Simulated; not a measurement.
# CaO (Lime, Fm-3m): thermal expansion from first principles

Aim: the lattice, expansion, heat capacity and bulk modulus of CaO (Lime) as it warms.

Experimental results on record:
- heat capacity C_P per formula unit 42.2 J/mol/K and bulk modulus 113 GPa near room temperature (given in “High-Throughput Prediction of Finite-Temperature Properties using the Quasi-Harmonic Approximation”, 2016, arXiv:1603.06924)

Method: DFT LDA, scalar-relativistic, plane waves, PAW.

## (1) Starting point

The structure is cubic, space group Fm-3m (No. 225). The conventional cell has a = 4.813 Å, b = 4.813 Å, c = 4.813 Å, α = 90.00°, β = 90.00°, γ = 90.00°. Nearest to Ca lie 6 O at 2.41 Å. O has 6 Ca at 2.41 Å nearest. Farther neighbours and most contacts between anions are not listed.

## (2) Probe on a coarse mesh

Before spending time, one coarse run tells the gap and the pressure of the starting cell.

The input, input.yaml:

```yaml
crystal:
  lattice:
    - [0.0, 2.4065, 2.4065]
    - [2.4065, 0.0, 2.4065]
    - [2.4065, 2.4065, 0.0]
  atoms:
    - { symbol: Ca, position: [0.0, 0.0, 0.0] }
    - { symbol: O, position: [0.5, 0.5, 0.5] }
kpoints:
  mp_grid: { grid: [6, 6, 6] }
hamiltonian:
  xc: lda
scf:
  occupations: { method: gaussian, width: 0.1 }
output:
  forces: true
  stress: true
  eigenvalues: true
```

Command:

```sh
> dft run input.yaml --threads 4 --pin off --max-ram 16384MiB --backend cpu --events-out ev --progress --plain --runs-dir out
```

Numbers of over 12 decimals in the logs are rounded to 6 here.

The log of the run:

```text
Engine: dft, aarch64-unknown-linux-gnu
Pseudopotentials: kind: paw
Pseudopotential: Ca, paw, valence charge 10, recommended cutoff 420 eV (normal), Ca.paw
Pseudopotential: O, paw, valence charge 6, recommended cutoff 420 eV (normal), O.paw
Functional definition: SPW92
  exchange = slater_x
  correlation = pw_c
Crystal: 2 atoms, lattice volume = 27.873 Å³
Basis set: ecut = 420 eV, 537 PW (Γ)
Bands: 12, of which v1, the nominal top of the filled ones, is band 8 counted from 1 (7 counted from 0)
Symmetry: 48 space group operations
Space group: Fm-3m (ITA 225), of the structure as read, at distance tolerance 3.0e-5 Å
k-points: 16 of 216
Non-local potential: Ca, projectors of the file, l = 0: 3, l = 1: 2, l = 2: 2
Non-local potential: O, projectors of the file, l = 0: 2, l = 1: 2, l = 2: 1
PAW form: soft (Blöchl's): semilocal exchange-correlation on the pseudo side does not see the compensation charge
PAW frozen core: Ca, regenerated for the run's functional, and the local potential with it (the file was generated under x = pbe(κ = 0.804, μ = 0.219515), c = pbe(β = 0.066725))
PAW frozen core: O, regenerated for the run's functional, and the local potential with it (the file was generated under x = pbe(κ = 0.804, μ = 0.219515), c = pbe(β = 0.066725))
PAW one-centre angular grid: Ca, 110 points (default); XC on 64 Gauss nodes
PAW one-centre angular grid: O, 110 points (default); XC on 64 Gauss nodes
Initial density: superposition of atomic densities (neutral atoms: chi_scale 0, normalization atom), corrected by the library's trained network
Initial wavefunctions: pseudopotential atomic-orbital guess
Functional: x = slater, c = lda
SCF iter   1: F=—  HF=-2331.614839 eV  |F-HF|=—  |Δ(HF+E_count)|=         —  Δρ=1.60e-2  dr2=6.97e-2  ethr=1.77e-3  ⟨swp⟩=6.8  Hψ=1305  notcnv=0
preconditioner: auto → none  [insulator: Δε(μ)=3.229 eV  Ē_g=17.769 eV  σ=0.100 eV  W_gap=1.00  n_scr=8 (ndim 8)  ℏωp=26.3 eV  f_vac=0.000  D(μ)=0.00/eV (n_scr^D=0)  ε∞_Penn≈3.2]
SCF iter   2: F=—  HF=-2331.596520 eV  |F-HF|=—  |Δ(HF+E_count)|=   1.83e-2  Δρ=3.68e-3  dr2=3.18e-3  ethr=4.36e-4  ⟨swp⟩=1.9  Hψ=349  notcnv=0
SCF iter   3: F=—  HF=-2331.595687 eV  |F-HF|=—  |Δ(HF+E_count)|=   8.33e-4  Δρ=1.09e-3  dr2=1.24e-4  ethr=1.99e-5  ⟨swp⟩=2.5  Hψ=289  notcnv=0
SCF iter   4: F=—  HF=-2331.595644 eV  |F-HF|=—  |Δ(HF+E_count)|=   4.28e-5  Δρ=1.37e-4  dr2=3.88e-6  ethr=7.74e-7  ⟨swp⟩=1.9  Hψ=252  notcnv=0
SCF iter   5: F=—  HF=-2331.595645 eV  |F-HF|=—  |Δ(HF+E_count)|=   9.17e-7  Δρ=1.89e-5  dr2=3.63e-8  ethr=2.42e-8  ⟨swp⟩=2.4  Hψ=326  notcnv=0
SCF iter   6: F=-2331.595645 eV  HF=-2331.595645 eV  |F-HF|=5.55e-9  |Δ(HF+E_count)|=   4.58e-9  Δρ=5.32e-6  dr2=6.27e-9  ethr=2.27e-10  ⟨swp⟩=2.0  Hψ=630  notcnv=0
SCF 1 converged in 6 iterations: F = -2331.595645 eV  dr2 = 6.27e-9
  greatest PAW one-centre occupation: 0.996 electrons in one spin orbital (limit 2), on the Ca atom at site 0 (counted from 0), in its partial waves of l = 0
SCF converged after 6 iterations
Free energy (F): -2331.595645 eV
Harris-Foulkes:  -2331.595645 eV  (|F-HF|=5.55e-9)
Internal energy: -2331.595645 eV  (E = F + TS)
E sigma→0 (E₀):  -2331.595645 eV
Fermi energy:    8.983737 eV
--- Per-component energies (eV) ---
  E_band       = -105.269770
  E_kinetic    = 453.449864
  E_local      = -894.814326  (includes V_loc(G=0)·N_el)
  E_nonlocal   = 116.720892
  E_hartree    = 293.695613
  E_xc         = -209.512001
  E_vxc        = -265.596607  (∫ρ·V_xc dr)
  E_paw        = -963.138356  (= ΣΔE_a)
  E_vpaw       = -102.421865  (= ΣTr[D̂ρ^β])
  E_aug_tail   = 0.002480  (compensation charges beyond the density's cutoff)
  E_ewald      = -1128.379897
  E_core_change = 0.380087  (= ΣΔE_core)
  E_smearing   = -0.000000  (= −TS)
  E_closure    = 0.000000  (closes the sum)
  Σ components = -2331.595645   (vs F -2331.595645, Δ=0.00e0)
--- Forces (eV/Å), atoms counted from 1 ---
  atom   1  Ca    -0.00000000     0.00000000     0.00000000
  atom   2  O      0.00000000    -0.00000000    -0.00000000
  max |Σ_I F_I| component: 2.26e-29 eV/Å
--- Stress (GPa, compression-positive) ---
       -7.385764       0.000000      -0.000000
       -0.000000      -7.385764       0.000000
       -0.000000       0.000000      -7.385764
  P = ⅓ Tr σ = -7.3858 GPa (-73.858 kbar)
--- Band table (eV; the first three rows and the last of 16) ---
  k-point 0: bands = [... 4 lower, -7.9608, 7.2399, 7.2399, 7.2399, 11.7717, 13.3572, 13.3572, 13.3572]
  k-point 1: bands = [... 4 lower, -7.5914, 6.3604, 6.8873, 6.8873, 12.8814, 13.3281, 13.8216, 13.8216]
  k-point 2: bands = [... 4 lower, -6.9973, 5.0828, 6.2903, 6.2903, 13.6539, 14.7892, 14.8929, 14.8929]
  k-point 15: bands = [... 4 lower, -7.4142, 6.0136, 6.1551, 6.4177, 12.1308, 14.8025, 15.5357, 16.7556]
```

The job ended after 0.75 s (4 threads of Arm Neoverse V2, shared host; peak memory 0.24 GiB).

The column dr2 measures how far the density is from self-consistency, as an energy; F and HF (Harris–Foulkes) agree once it is small.

A gap read on the k-mesh alone can miss the band edges.

This step gave:

```
pressure          : -7.386 GPa
gap on the k-mesh : 3.488 eV
volume per atom   : 13.94 Å³
```

The start is under -7.4 GPa at this level and looks like an insulator or semiconductor on this mesh.

## (3) Finding the static equilibrium

Phonons are second derivatives about a minimum, so cell and atoms are relaxed first, inside the symmetry of the start.

input.yaml, the sections that differ from step 2:

```yaml
kpoints:
  mp_grid: { grid: [8, 8, 8] }
scf:
  occupations: { method: gaussian, width: 0.02 }
relax:
  adjacent_minimum: "off"
  f_tol: 0.005
  max_steps: 80
  cell: { stress_tol: 0.05 }
# crystal, hamiltonian, output: as in step 2
```

The log of the run:

```text
[...]
Crystal: 2 atoms, lattice volume = 27.873 Å³
Basis set: ecut = 420 eV, 537 PW (Γ)
Bands: 12, of which v1, the nominal top of the filled ones, is band 8 counted from 1 (7 counted from 0)
Symmetry: 48 space group operations
[...]
k-points: 29 of 512
[...]
SCF iter   1: F=—  HF=-2331.615304 eV  |F-HF|=—  |Δ(HF+E_count)|=         —  Δρ=1.62e-2  dr2=7.15e-2  ethr=1.77e-3  ⟨swp⟩=7.3  Hψ=2437  notcnv=0
[...]
SCF iter   6: F=-2331.596076 eV  HF=-2331.596076 eV  |F-HF|=1.61e-9  |Δ(HF+E_count)|=   6.21e-9  Δρ=2.89e-6  dr2=1.98e-9  ethr=1.35e-10  ⟨swp⟩=2.0  Hψ=1089  notcnv=0
SCF 1 converged in 6 iterations: F = -2331.596076 eV  dr2 = 1.98e-9
[...]
relax step   1: F+E_penalty+E_count = -2331.59607551 eV  Δ(F+E_penalty+E_count) = +0.000e0 eV  max|allowed force component| = 6.758e-29 eV/Å  Δτ_max = 0.0000 Å  P = -7.385 GPa  Ω = 27.873 Å³  (6 SCF iters, dr2 threshold 1.00e-7 eV, accepted)
Crystal: 2 atoms, lattice volume = 25.721 Å³
Basis set: ecut = 420 eV, 531 PW (Γ)
[...]
iter 1 solved again at ethr=2.03e-5 eV; its pass at ethr=3.10e-3 eV (dr2=3.25e-3 eV) is discarded
[...]
SCF iter   6: F=-2331.643220 eV  HF=-2331.643220 eV  |F-HF|=2.21e-10  |Δ(HF+E_count)|=   8.17e-8  Δρ=3.58e-6  dr2=1.05e-9  ethr=1.15e-9  ⟨swp⟩=2.2  Hψ=1160  notcnv=0
SCF 2 converged in 6 iterations: F = -2331.643220 eV  dr2 = 1.05e-9
relax step   2: F+E_penalty+E_count = -2331.64321977 eV  Δ(F+E_penalty+E_count) = -4.714e-2 eV  max|allowed force component| = 4.575e-29 eV/Å  Δτ_max = 0.0000 Å  P = +2.245 GPa  Ω = 25.721 Å³  energy of the carried Pulay correction = +8.206e-3 eV  (6 SCF iters, dr2 threshold 2.00e-7 eV, accepted)
Crystal: 2 atoms, lattice volume = 26.192 Å³
[...]
SCF iter   5: F=-2331.644296 eV  HF=-2331.644296 eV  |F-HF|=9.46e-10  |Δ(HF+E_count)|=   1.99e-7  Δρ=9.06e-6  dr2=7.29e-9  ethr=1.25e-9  ⟨swp⟩=5.0  Hψ=1654  notcnv=0
SCF 3 converged in 5 iterations: F = -2331.644296 eV  dr2 = 7.29e-9
relax step   3: F+E_penalty+E_count = -2331.64429595 eV  Δ(F+E_penalty+E_count) = -1.076e-3 eV  max|allowed force component| = 7.067e-30 eV/Å  Δτ_max = 0.0000 Å  P = -0.217 GPa  Ω = 26.192 Å³  energy of the carried Pulay correction = +6.352e-3 eV  (5 SCF iters, dr2 threshold 2.00e-7 eV, accepted)
[...]
relax step   4: F+E_penalty+E_count = -2331.64449013 eV  Δ(F+E_penalty+E_count) = -1.942e-4 eV  max|allowed force component| = 6.640e-30 eV/Å  Δτ_max = 0.0000 Å  P = -0.005 GPa  Ω = 26.150 Å³  energy of the carried Pulay correction = +6.517e-3 eV  (4 SCF iters, dr2 threshold 1.18e-7 eV, accepted)
[...]
relax step   5: F+E_penalty+E_count = -2331.63953460 eV  Δ(F+E_penalty+E_count) = +4.956e-3 eV  max|allowed force component| = 5.670e-30 eV/Å  Δτ_max = 0.0000 Å  P = -0.317 GPa  Ω = 26.150 Å³  stress off target by 3.17e-1 GPa  SCF on the basis re-selected at this cell (its energy is not comparable with the rows above)  (7 SCF iters)
[...]
relax step   6: F+E_penalty+E_count = -2331.63984193 eV  Δ(F+E_penalty+E_count) = -3.073e-4 eV  max|allowed force component| = 4.667e-30 eV/Å  Δτ_max = 0.0000 Å  P = -0.005 GPa  Ω = 26.088 Å³  energy of the carried Pulay correction = +2.449e-4 eV  (4 SCF iters, dr2 threshold 2.00e-7 eV, accepted)
[...]
SCF iter   1: F=—  HF=-2331.639762 eV  |F-HF|=—  |Δ(HF+E_count)|=         —  Δρ=1.26e-5  dr2=2.20e-8  ethr=2.30e-6  ⟨swp⟩=2.2  Hψ=3250  notcnv=0
eigensolver tolerance schedule: the retry pair's looser diagonalisation over-reported the residual by 16754.53 of it (diagonalisation noise at an unbounded share of the residual, at the tolerance the schedule requests for it); recorded, not acted on — ethr = c·dr2/N_el stays at c = 1.0e-1
[...]
SCF iter   2: F=—  HF=-2331.639763 eV  |F-HF|=—  |Δ(HF+E_count)|=   4.84e-7  Δρ=9.63e-6  dr2=2.21e-8  ethr=1.37e-10  ⟨swp⟩=2.7  Hψ=619  notcnv=0
[...]
SCF iter   5: F=-2331.639763 eV  HF=-2331.639763 eV  |F-HF|=1.77e-11  |Δ(HF+E_count)|=  3.09e-11  Δρ=2.88e-7  dr2=1.91e-11  ethr=1.00e-12  ⟨swp⟩=4.0  Hψ=1557  notcnv=0
SCF 7 converged in 5 iterations: F = -2331.639763 eV  dr2 = 1.91e-11
relax step   7: F+E_penalty+E_count = -2331.63976252 eV  Δ(F+E_penalty+E_count) = +7.941e-5 eV  max|allowed force component| = 2.597e-30 eV/Å  Δτ_max = 0.0000 Å  P = -0.013 GPa  Ω = 26.088 Å³  stress off target by 1.33e-2 GPa  SCF on the basis re-selected at this cell (its energy is not comparable with the rows above)  (5 SCF iters)
[...]
SCF converged after 5 iterations
Free energy (F): -2331.639763 eV
[...]
Internal energy: -2331.639763 eV  (E = F + TS)
E sigma→0 (E₀):  -2331.639763 eV
Fermi energy:    9.719490 eV
[...]
--- Stress (GPa, compression-positive) ---
       -0.013280      -0.000000       0.000000
       -0.000000      -0.013280      -0.000000
       -0.000000      -0.000000      -0.013280
  P = ⅓ Tr σ = -0.0133 GPa (-0.133 kbar)
--- Band table (eV; the first three rows and the last of 29) ---
  k-point 0: bands = [... 4 lower, -7.3329, 7.9942, 7.9942, 7.9942, 13.0820, 14.2641, 14.2641, 14.2641]
  k-point 1: bands = [... 4 lower, -7.0274, 7.4263, 7.7553, 7.7553, 13.7751, 14.2279, 14.5546, 14.5546]
  k-point 2: bands = [... 4 lower, -6.4527, 6.3508, 7.2491, 7.2491, 14.3151, 15.2627, 15.3205, 15.3205]
  k-point 28: bands = [... 4 lower, -6.5542, 6.5873, 6.9268, 6.9268, 14.3820, 14.3820, 16.8145, 17.9641]
--- Relaxed structure (5 steps of the walk, 5 accepted, 2 SCFs on fresh bases) ---
  F+E_penalty+E_count = -2331.63976252 eV   max|allowed force component| = 2.597e-30 eV/Å   (the final SCF, on the basis selected at the relaxed cell)
  cell:  # Å, volume = 26.0881 Å³
    - [0, 2.353988, 2.353988]
    - [2.353988, 0, 2.353988]
    - [2.353988, 2.353988, 0]
  atoms:
    - { symbol: Ca, position: [0, 0, 0] }
    - { symbol: O, position: [0.5, 0.5, 0.5] }
```

Elapsed: 1.7 s, on 4 threads; peak memory 0.27 GiB; 5 s of CPU time.

The steps of the relaxation:

```
step  energy less that of the first step (eV)  largest force component (eV/Å)  pressure (GPa)  volume (Å³)
   1                                   0.0000                          0.0000           -7.38        27.87
   2                                  -0.0471                          0.0000            2.25        25.72
   3                                  -0.0482                          0.0000           -0.22        26.19
   4                                  -0.0484                          0.0000           -0.01        26.15
  5*                                  -0.0435                          0.0000           -0.32        26.15
   6                                  -0.0438                          0.0000            0.00        26.09
  7*                                  -0.0437                          0.0000           -0.01        26.09
```

Relaxation steps marked * repeat the geometry before them on a plane-wave basis chosen anew for their cell, so energy and pressure can jump there.

Forces are held to the 48 operations that the run works with; a distortion that breaks them can't arise in this run.

```
conventional cell, symmetrised  before  after  change
                         a (Å)   4.813  4.708  -2.2 %
                         b (Å)   4.813  4.708  -2.2 %
                         c (Å)   4.813  4.708  -2.2 %
              volume (Å³/atom)   13.94  13.04  -6.4 %
```

The relaxed structure:

```cif
data_structure
_symmetry_space_group_name_H-M 'P 1'
_symmetry_Int_Tables_number 1
_cell_length_a 3.3290
_cell_length_b 3.3290
_cell_length_c 3.3290
_cell_angle_alpha 60.000
_cell_angle_beta 60.000
_cell_angle_gamma 60.000
_cell_volume 26.09
loop_
_atom_site_label
_atom_site_type_symbol
_atom_site_fract_x
_atom_site_fract_y
_atom_site_fract_z
_atom_site_occupancy
Ca1 Ca 0.00000 0.00000 0.00000 1
O2 O 0.50000 0.50000 0.50000 1
```

This step gave:

```yaml
pressure: -0.01328 GPa
gap_on_the_k_mesh: 3.451 eV
volume_per_atom: 13.04 Å³
```

The relaxation ends with a pressure of -0.01 GPa.

## (4) Tight relaxation

The thresholds are tightened for a last relaxation ahead of the phonons, and where mesh or smearing change with them the cell follows.

input.yaml, the sections that differ from step 3:

```yaml
crystal:
  lattice:
    - [0.0, 2.3539881328, 2.3539881328]
    - [2.3539881328, 0.0, 2.3539881328]
    - [2.3539881328, 2.3539881328, 0.0]
  atoms:
    - { symbol: Ca, position: [0.0, 0.0, 0.0] }
    - { symbol: O, position: [0.5, 0.5, 0.5] }
scf:
  occupations: { method: fixed }
relax:
  adjacent_minimum: "off"
  f_tol: 0.001
  max_steps: 60
  cell: { stress_tol: 0.01 }
# kpoints, hamiltonian, output: as in step 3
```

The log of the run:

```text
[...]
Crystal: 2 atoms, lattice volume = 26.088 Å³
Basis set: ecut = 420 eV, 531 PW (Γ)
Bands: 12, of which v1, the nominal top of the filled ones, is band 8 counted from 1 (7 counted from 0)
Symmetry: 48 space group operations
[...]
k-points: 29 of 512
[...]
k-point 28: bands = [... 4 lower, -6.5528, 6.5884, 6.9281, 6.9281, 14.3836, 14.3836, 16.8166, 17.9662]
--- Relaxed structure (2 steps of the walk, 2 accepted, 1 SCFs on fresh bases) ---
[...]
cell:  # Å, volume = 26.0853 Å³
    - [0, 2.353903, 2.353903]
    - [2.353903, 0, 2.353903]
    - [2.353903, 2.353903, 0]
  atoms:
    - { symbol: Ca, position: [0, 0, 0] }
    - { symbol: O, position: [0.5, 0.5, 0.5] }
[key lines of the parts left out:]
SCF converged after 5 iterations
Free energy (F): -2331.639774 eV
Fermi energy:    7.995496 eV
P = ⅓ Tr σ = 0.0007 GPa (0.007 kbar)
```

It took 0.72 s on 4 threads; peak memory 0.26 GiB; 2 s of CPU time.

Little changed from the start: no atom moved by 0.005 Å and no cell edge by 0.1 %.

Numbers from this step:

- pressure: 7.43e-4 GPa
- gap on the k-mesh: 3.450 eV

The residual pressure is 7.4e-4 GPa, small enough for phonons.

(Part 1 of 5 ends here.)

[Logs are printed without paths, hosts, clocks, repeated set-up lines and the standing remarks that a program may print on its own settings, such as how far it seeks lower states.]

[Hosts, paths, dates, database ids (printed as entryN), source tags and the programs' standing remarks are cut or masked in the printed files.]

[A step with changed settings may run another functional than the one named; its input shows which.]
